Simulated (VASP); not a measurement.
# Sb2S3 (Stibnite) (Pnma) in VASP: a series of runs, part 2 of 2

VASP 6.6.1. The steps go on from the part before.

### 3 Relaxation of cell and atoms, PBE

This run uses another cell than the first one, of 26.41 Å³/atom, 1.084 times its volume.

INCAR

```
ALGO = Normal ; EDIFF = 1E-7
EDIFFG = -0.005 ; ENCUT = 600
GGA = PE ; IBRION = 2
ISIF = 3 ; ISMEAR = 0
KPAR = 4 ; LASPH = True
LCHARG = False ; LREAL = False
LWAVE = False ; NELM = 80
NSW = 90 ; PREC = Accurate
SIGMA = 0.03
```

KPOINTS

```
k-points
0
Gamma
  4 8 4
```

POSCAR

```
Sb2S3                                   
1.0
   12.1475816469      0.0000000000      0.0000000000
    0.0000000000      3.8686786085     -0.0000000000
    0.0000000000      0.0000000000     11.2413700242
  Sb              S             
     8    12
Direct
     0.4655461741809728    0.2500000000000000    0.3281431320670624
     0.0344538258190270    0.7500000000000000    0.8281431320670625
     0.9655461741809731    0.2500000000000000    0.1718568679329376
     0.5344538258190269    0.7500000000000000    0.6718568679329375
     0.3594003251231456    0.7500000000000000    0.0333937381792543
     0.1405996748768543    0.2500000000000000    0.5333937381792544
     0.8594003251231457    0.7500000000000000    0.4666062618207458
     0.6405996748768543    0.2500000000000000    0.9666062618207456
     0.3009884288297950    0.2500000000000000    0.1876472552700258
     0.1990115711702048    0.7500000000000000    0.6876472552700260
     0.8009884288297953    0.2500000000000000    0.3123527447299742
     0.6990115711702047    0.7500000000000000    0.8123527447299740
     0.5452720525996180    0.7500000000000000    0.1248682457779008
     0.9547279474003820    0.2500000000000000    0.6248682457779006
     0.0452720525996179    0.7500000000000000    0.3751317542220993
     0.4547279474003821    0.2500000000000000    0.8751317542220994
     0.3757188367589133    0.7500000000000000    0.4427218017681085
     0.1242811632410865    0.2500000000000000    0.9427218017681086
     0.8757188367589136    0.7500000000000000    0.0572781982318915
     0.6242811632410864    0.2500000000000000    0.5572781982318914
```

Potentials or basis: VASP PAW PBE potentials, release 64 (Sb, S).

Command:

```sh
$ cat potpaw_PBE.64/Sb/POTCAR potpaw_PBE.64/S/POTCAR > POTCAR
$ mpirun -np 4 vasp_std > vasp.out
```

OUTCAR:

```text
EDIFF = 1E-7
   EDIFFG = -0.005
   ENCUT = 600
   GGA = PE
   IBRION = 2
   ISIF = 3
   ISMEAR = 0
   LASPH = True
   LREAL = False
   NELM = 80
   NSW = 90
   PREC = Accurate

 ion  position               nearest neighbor table
   1  0.466  0.250  0.328-   9 2.55  17 2.57  17 2.57  13 3.15  13 3.15  20 3.22
   2  0.034  0.750  0.828-  10 2.55  18 2.57  18 2.57  14 3.15  14 3.15  19 3.22
   3  0.966  0.250  0.172-  11 2.55  19 2.57  19 2.57  15 3.15  15 3.15  18 3.22
   4  0.534  0.750  0.672-  12 2.55  20 2.57  20 2.57  16 3.15  16 3.15  17 3.22
   5  0.359  0.750  0.033-  13 2.48   9 2.69   9 2.69  16 2.87  16 2.87
   6  0.141  0.250  0.533-  14 2.48  10 2.69  10 2.69  15 2.87  15 2.87
   7  0.859  0.750  0.467-  15 2.48  11 2.69  11 2.69  14 2.87  14 2.87
   8  0.641  0.250  0.967-  16 2.48  12 2.69  12 2.69  13 2.87  13 2.87
   9  0.301  0.250  0.188-   1 2.55   5 2.69   5 2.69
  10  0.199  0.750  0.688-   2 2.55   6 2.69   6 2.69
  11  0.801  0.250  0.312-   3 2.55   7 2.69   7 2.69
  12  0.699  0.750  0.812-   4 2.55   8 2.69   8 2.69
[... 465 lines left out ...]
 cond. band min:       5.6149496467   @ k =   0.0000   0.0000   0.5000
 fundamental gap:      1.3159178180
 Fermi energy:         4.4349984578

 k-point     1 :       0.0000    0.0000    0.0000
  band No.  band energies     occupation
      1      -9.6345      2.00000
      2      -9.4835      2.00000
      3      -8.9970      2.00000
      4      -8.8926      2.00000
      5      -8.7000      2.00000
      6      -8.5859      2.00000
[... 1669 lines left out ...]
     66       7.4814      0.00000
     67       7.7068      0.00000

 [... further k-points ...]

------------------------ aborting loop because EDIFF is reached ----------------------------------------

  FORCE on cell =-STRESS in cart. coord.  units (eV):
  Direction    XX          YY          ZZ          XY          YZ          ZX
  --------------------------------------------------------------------------------------
  -------------------------------------------------------------------------------------
  Total        0.0278537     -0.0128870     -0.0131834      0.0000000      0.0000000      0.0000000
  in kB        0.0844238     -0.0390602     -0.0399586      0.0000000      0.0000000      0.0000000
  external PRESSURE =       0.0018017 kB  Pullay stress =       0.0000000 kB
[... 35 lines left out ...]
  FREE ENERGIE OF THE ION-ELECTRON SYSTEM (eV)
  ---------------------------------------------------
  free  energy   TOTEN  =       -87.7874515547 eV

  energy  without entropy=      -87.7874515547  energy(sigma->0) =      -87.78745155

 reached required accuracy - stopping structural energy minimisation
```

It took 39 min on 4 MPI ranks of Intel Xeon Platinum 8488C (Sapphire Rapids), shared host; peak memory 1.6 GiB.

What came out:

| Quantity | Value |
| --- | --- |
| Free energy | -87.7875 eV |
| Relaxed volume | 26.43 Å³/atom |
| Relaxed cell | a = 12.150 Å, b = 3.870 Å, c = 11.243 Å, α = 90.00°, β = 90.00°, γ = 90.00° |
| Space group after relaxing (to 0.05 Å) | Pnma (No. 62) |
| Energy gained by relaxing | 0.0 meV/atom |
| Ionic steps | 5 |
| Pressure after relaxing | 0.0 GPa |
| Largest force after relaxing | 0.003 eV/Å |
| Band gap on the k mesh | 1.32 eV, indirect (least direct gap 1.35 eV) |

Forces in eV/Å, atoms in the order of the input:
```
Sb  -0.003  0.000  0.000
Sb   0.003  0.000  0.000
Sb  -0.003  0.000  0.000
Sb   0.003  0.000  0.000
Sb   0.001  0.000 -0.003
Sb  -0.001  0.000 -0.003
Sb   0.001  0.000  0.003
Sb  -0.001  0.000  0.003
S    0.001  0.000  0.000
S   -0.001  0.000  0.000
S    0.001  0.000  0.000
S   -0.001  0.000  0.000
S   -0.002  0.000 -0.001
S    0.002  0.000 -0.001
S   -0.002  0.000  0.001
S    0.002  0.000  0.001
S    0.003  0.000  0.002
S   -0.003  0.000  0.002
S    0.003  0.000 -0.002
S   -0.003  0.000 -0.002
```

Final structure:
```yaml
crystal:
  lattice:
    - [12.14984, 0.00000, 0.00000]
    - [0.00000, 3.86959, 0.00000]
    - [0.00000, 0.00000, 11.24328]
  atoms:
    - { symbol: Sb, position: [0.46555, 0.25000, 0.32812] }
    - { symbol: Sb, position: [0.03445, 0.75000, 0.82812] }
    - { symbol: Sb, position: [0.96555, 0.25000, 0.17188] }
    - { symbol: Sb, position: [0.53445, 0.75000, 0.67188] }
    - { symbol: Sb, position: [0.35943, 0.75000, 0.03335] }
    - { symbol: Sb, position: [0.14057, 0.25000, 0.53335] }
    - { symbol: Sb, position: [0.85943, 0.75000, 0.46665] }
    - { symbol: Sb, position: [0.64057, 0.25000, 0.96665] }
    - { symbol: S, position: [0.30098, 0.25000, 0.18767] }
    - { symbol: S, position: [0.19902, 0.75000, 0.68767] }
    - { symbol: S, position: [0.80098, 0.25000, 0.31233] }
    - { symbol: S, position: [0.69902, 0.75000, 0.81233] }
    - { symbol: S, position: [0.54525, 0.75000, 0.12486] }
    - { symbol: S, position: [0.95475, 0.25000, 0.62486] }
    - { symbol: S, position: [0.04525, 0.75000, 0.37514] }
    - { symbol: S, position: [0.45475, 0.25000, 0.87514] }
    - { symbol: S, position: [0.37572, 0.75000, 0.44276] }
    - { symbol: S, position: [0.12428, 0.25000, 0.94276] }
    - { symbol: S, position: [0.87572, 0.75000, 0.05724] }
    - { symbol: S, position: [0.62428, 0.25000, 0.55724] }
```

Caveat: spin-orbit coupling is left out, which moves the levels of the heavy elements. A k mesh can miss the band edges.
